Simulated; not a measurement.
Crystal: TiTeSe.

```
Te Se Ti
1.0
     3.68513    0.00000    0.00000
    -1.84256    3.19141    0.00000
     0.00000    0.00000    6.63475
Te Se Ti
1 1 1
Direct
  0.66667 0.33333 0.25167
  0.33333 0.66667 0.76962
  0.00000 0.00000 0.97872
```

The cell comes from a database or a generator and needn't be the stable form of this composition.

Program: an electronic-structure code. Alike in all runs: potentials or basis built-in PAW; no spin polarisation; cell as given; k mesh 8 × 8 × 4; smearing fermi-dirac 0.05 eV.

**Question.** Order these runs on this cell by their pressure, lowest first.
A. level PBEsol+U; U Ti d U = 5 eV; cutoff (eV) 420; points for each segment of the path 14; hubbard projectors ortho-atomic (the default); double counting fll (the default)
B. level r2SCAN; cutoff (eV) 500; points for each segment of the path 14
C. level PBEsol+U; U Ti d U = 8 eV; cutoff (eV) 420; points for each segment of the path 14; hubbard projectors ortho-atomic (the default); double counting fll (the default)
D. level LDA; cutoff (eV) 420; points for each segment of the path 14
E. level PBEsol; cutoff (eV) 420

**Answer.** D (-4.6 GPa), E (-2.7 GPa), B (-0.1 GPa), A (1.8 GPa), C (5.3 GPa).

Caveats: the PAW data sets come from PBE, with cores solved anew for the run's functional, which leaves a small shift of forces and pressure; this functional lacks dispersion, which binds the layers, so the pressure and a relaxed spacing across them are unreliable (some runs); the density of states is complete only up to the lowest level of the last band computed (some runs).

Not every run made on this cell is shown here.

Timing: 5 timed runs behind this (inputs of 3 atoms) took 8.3 to 28 s of wall time each (median 15 s), on 2 threads of various AMD EPYC and Arm Neoverse processors. Among them: PBEsol+U band structure (2 runs), 15 s each; LDA band structure, 18 s; r2SCAN band structure, 28 s. Launch command: `dft run input.yaml --threads 2 --pin off --max-ram 5632MiB --backend cpu --events-out ev --progress --plain --runs-dir out`. This isn't a like-for-like benchmark. The hosts were shared, so the times are rough. The program was a development build.
